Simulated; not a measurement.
TaAlO₄ (Cmmm) from a database of computed structures, relaxed with r2SCAN, was run in a PAW code under altered settings. All numbers are computed, without spin polarisation but where a row says otherwise.

```yaml
crystal:
  lattice:
    - [3.18982, -3.24800, 0.00000]
    - [3.18982, 3.24800, 0.00000]
    - [0.00000, 0.00000, 2.98713]
  atoms:
    - { symbol: Ta, position: [0.00000, 0.00000, 0.00000] }
    - { symbol: Al, position: [0.50000, 0.50000, 0.50000] }
    - { symbol: O, position: [0.69173, 0.69173, 0.00000] }
    - { symbol: O, position: [0.79864, 0.20136, 0.50000] }
    - { symbol: O, position: [0.20136, 0.79864, 0.50000] }
    - { symbol: O, position: [0.30827, 0.30827, 0.00000] }
```

The base run's other keys:
```yaml
kpoints:
  mp_grid: { grid: [4, 4, 4] }
hamiltonian:
  xc: hse06
scf:
  occupations: { method: fixed }
  n_extra_bands: 5
```

It takes 18 iterations with 1197 plane waves at 420 eV and 21 k points, and leaves a mean stress of -1.04 GPa. The gap over this mesh is 3.490 eV. It ran on 4 threads of Intel(R) Xeon(R) Processor @ 2.70GHz (shared host).

Outcomes, with energy and stress as changes against the base:
```tsv
setting	outcome	ΔF (meV/atom)	Δ mean stress (GPa)	gap on the mesh (eV)	iterations	wall time
PBE hybrid, exx coeff 1.0, omega 0.1 1/Å	converged	–	-20.1	10.432	30	34 s
kpoints.mp_grid.shift: [0.5, 0.5, 0.5]	converged	-3.5	-0.1	4.346	19	22 s
```
A dash marks a value that wasn't obtained or can't be compared. Stress is positive in compression. The base took 24 s.

- PBE hybrid, exx coeff 1.0, omega 0.1 1/Å. That is 100 % exact exchange, screened with ω = 0.1 1/Å, against HSE06's 25 % screened at 0.208 1/Å. The mean stress moves by -20.1 GPa and the gap on the mesh by +6.942 eV (to 10.432). Totals of different functionals aren't comparable. The program warns that on this mesh the truncation of the exchange isn't bounded, so part of the change can be an error of the mesh.
- kpoints.mp_grid.shift: [0.5, 0.5, 0.5]. The free energy moves by -3.5 meV an atom, the mean stress by -0.1 GPa (single components by up to 0.4) and the gap on the mesh by +0.857 eV (to 4.346). The gap changes mostly because other points are sampled; a mesh that misses a band edge overestimates it.

Spin-orbit coupling is left out, which matters wherever the heavy atoms make up the band edges.

The program warns that its thresholds are loose for a hybrid's stress.

The meshes of the hybrids are coarse, so their gaps aren't converged to the digits shown.
